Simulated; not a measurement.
InGaN2:

```
In Ga N
1.0
     3.39929    0.00000    0.00000
    -1.69964    2.94387    0.00000
     0.00000    0.00000    5.55161
In Ga N
1 1 2
Direct
  0.00000 0.00000 0.99840
  0.66667 0.33333 0.49536
  0.00000 0.00000 0.60222
  0.66667 0.33333 0.14562
```

The cell comes from a database or a generator and needn't be the stable form of this composition.

| Item | Value |
| --- | --- |
| Program | unnamed code |
| Task | relaxation of cell and atoms |
| Functional | PBE0 |
| Potentials or basis | built-in PAW |
| Cutoff | 420 eV (not typed: the program's choice for these potentials) |
| k mesh | 6 × 6 × 4 |
| Occupations | fermi-dirac, width 0.05 eV |
| Spin | no spin polarisation |

At the start: volume 13.89 Å³/atom.

Q: How do energy, volume and symmetry change on relaxing?

A: It ends after 7 steps and the volume is 13.37 Å³/atom (-3.7 %); space group P3m1 (No. 156, to 0.05 Å).

Step by step:
```tsv
step	energy change (eV)	largest force (eV/Å)	volume (Å³)
1	0.0000	0.1820	55.56
2	-0.0421	0.1821	53.63
3	-0.0440	0.0212	53.52
4	-0.0440	0.0053	53.52
5	-0.0401	0.0050	53.52
6	-0.0401	0.0002	53.49
7	-0.0401	0.0002	53.49
```

Final structure:
```
In Ga N
1.0
     3.35620    0.00000    0.00000
    -1.67810    2.90656    0.00000
     0.00000    0.00000    5.48307
In Ga N
1 1 2
Direct
  0.00000 0.00000 0.99830
  0.66667 0.33333 0.49563
  0.00000 0.00000 0.60302
  0.66667 0.33333 0.14465
```

Caveat: the plane-wave basis is chosen anew once the cell has moved, so the energies of steps on either side of that aren't comparable; the pressure holds a Pulay correction of +0.4 GPa for the finite cutoff; the PAW data sets come from PBE, with cores solved anew for the run's functional, which leaves a small shift of forces and pressure.

Timing: the PBE0 cell relaxation behind this (4 atoms in its input) needed 3.2 min (wall time) on one NVIDIA H100 GPU, with 2 threads of AMD EPYC 7R13 (Zen 3). The host was shared with other jobs. The program was a development build.
